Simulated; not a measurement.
**NbAs2: how settings move the results**

One table from this session's results is given with a row withheld; the runs are named, their logs left out.

Method: DFT PBEsol, scalar-relativistic, plane waves, PAW for the base; runs at other levels say so in their headings and inputs.

1 further run of the same task is left out (set aside as unsound or not needed).

**Starting point**

Symmetry: C2/m, No. 12, monoclinic system. The conventional cell has a = 9.368 Å, b = 3.396 Å, c = 7.799 Å, α = 90.00°, β = 119.42°, γ = 90.00°. Nb (site symmetry m) is surrounded by 8 As at 2.66 to 2.74 Å and 1 Nb at 3.04 Å. As (site symmetry m) has 5 Nb at 2.70 to 2.74 Å as nearest neighbours. Around As (site symmetry m) lie 1 As at 2.44 Å and 3 Nb at 2.66 to 2.67 Å.

Coordinates:

```cif
data_structure
_symmetry_space_group_name_H-M 'C2/m'
_symmetry_Int_Tables_number 12
_cell_length_a 9.3680
_cell_length_b 3.3960
_cell_length_c 7.7990
_cell_angle_alpha 90.000
_cell_angle_beta 119.420
_cell_angle_gamma 90.000
_cell_volume 216.12
loop_
_atom_site_label
_atom_site_type_symbol
_atom_site_symmetry_multiplicity
_atom_site_Wyckoff_symbol
_atom_site_fract_x
_atom_site_fract_y
_atom_site_fract_z
_atom_site_occupancy
Nb1 Nb 4 i 0.65740 0.50000 0.19650 1
As1 As 4 i 0.90590 0.50000 0.10840 1
As2 As 4 i 0.86000 0.00000 0.47200 1
```

Source of the structure: the Crystallography Open Database. It is taken as it stands there.

**The base run, which the others are set against**

The input, input.yaml:

```yaml
crystal:
  lattice:
    - [4.684, -1.698, 0.0]
    - [4.684, 1.698, 0.0]
    - [-3.83093, 0.0, 6.79326]
  atoms:
    - { symbol: Nb, position: [0.1574, 0.1574, 0.1965] }
    - { symbol: Nb, position: [0.8426, 0.8426, 0.8035] }
    - { symbol: As, position: [0.4059, 0.4059, 0.1084] }
    - { symbol: As, position: [0.5941, 0.5941, 0.8916] }
    - { symbol: As, position: [0.86, 0.86, 0.472] }
    - { symbol: As, position: [0.14, 0.14, 0.528] }
basis:
  ecutwfc: 420
kpoints:
  mp_grid: { grid: [12, 12, 6] }
hamiltonian:
  xc: pbesol
scf:
  occupations: { method: gaussian, width: 0.1 }
output:
  forces: true
  stress: true
  eigenvalues: true
  populations: true
```

It was run beforehand and gave: -4707.7561 eV/atom at zero smearing, pressure -2.37 GPa, largest force 0.201 eV/Å, no gap on the mesh, in 7 SCF cycles and 67 s.

Set-up of the first run:

The input, input.yaml:

```yaml
crystal:
  lattice:
    - [4.684, -1.698, 0.0]
    - [4.684, 1.698, 0.0]
    - [-3.83093, 0.0, 6.79326]
  atoms:
    - { symbol: Nb, position: [0.1574, 0.1574, 0.1965] }
    - { symbol: Nb, position: [0.8426, 0.8426, 0.8035] }
    - { symbol: As, position: [0.4059, 0.4059, 0.1084] }
    - { symbol: As, position: [0.5941, 0.5941, 0.8916] }
    - { symbol: As, position: [0.86, 0.86, 0.472] }
    - { symbol: As, position: [0.14, 0.14, 0.528] }
basis:
  ecutwfc: 420
kpoints:
  mp_grid: { grid: [12, 12, 6] }
hamiltonian:
  xc: lda
scf:
  occupations: { method: gaussian, width: 0.1 }
output:
  forces: true
  stress: true
  eigenvalues: true
```

Started as:

```bash
dft run input.yaml --threads 1 --pin off --max-ram 2560MiB --backend cpu --events-out ev --progress --plain --runs-dir out
```

Among the steps run: Functional: LDA; Functional: PBE; Functional set to r2SCAN.

One table of the session follows, with a row left open; its other results are not shown here.

It belongs to the step «What the functional changes». 

| functional | largest force (eV/Å) |
| --- | --- |
| PBEsol | 0.201 |
| LDA | 0.234 |
| PBE | 0.135 |
| r2SCAN | ? |

**Question.** Estimate the row for r2SCAN.

As computed: largest force (eV/Å): 0.171. In the column «largest force (eV/Å)» it lies between PBE (0.135) and PBEsol (0.201).

Wall time of the runs with 6 atoms in the input, where recorded: LDA single point, 59 s; PBEsol single point, 74 s; PBE single point, 76 s; r2SCAN single point, 1.9 min; PBEsol single point with spin-orbit coupling, 20 min. They ran on one thread of Intel Xeon Platinum 8375C (Ice Lake) or Intel Xeon at 2.7 GHz. Each time covers all that its run computed. The hosts were shared, and the program was a development build.
